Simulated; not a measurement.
**LiPt2: computed properties**

Theory: DFT PBEsol, scalar-relativistic, plane waves, PAW.

Cutoff 420 eV; k points 8×8×8 on the computed 6-atom cell (Γ-centred); Gaussian smearing, width 0.10 eV; no spin polarisation.

The structure is relaxed at this level of theory with its symmetry kept. Whether it is the stable form of this composition wasn't checked.

```
Li Pt
1.0
     0.00000    3.67379    3.67379
     3.67379    0.00000    3.67379
     3.67379    3.67379    0.00000
Li Pt
2 4
Direct
  0.50000 0.50000 0.50000
  0.75000 0.75000 0.75000
  0.12500 0.12500 0.12500
  0.62500 0.12500 0.12500
  0.12500 0.12500 0.62500
  0.12500 0.62500 0.12500
```

| Quantity | Value |
| --- | --- |
| Space group | Fd-3m (No. 227) |
| Volume per atom | 16.53 Å³ |
| Formation energy from the elements' standard states (uncorrected) | -0.364 eV/atom |
| Kohn–Sham band gap | none (metal) |
| Density of states at the Fermi level | 2.14 states/eV per cell |
| Löwdin character within 0.5 eV of the Fermi level | Pt 5d 84 %, Pt 6s 9 %, unprojected 6 % |
| Bulk modulus | 154 GPa |
| Its pressure derivative | 5.0 |
| Bader charges (e) | Li (2 in the cell) 0.89, Pt (4 in the cell) -0.44 |

Spin-orbit coupling is left out, which matters for the bands of heavy elements.

Cost: 9 runs of about 1.4 core-minutes in all, on Intel Xeon 6975P-C (Granite Rapids) (shared hosts).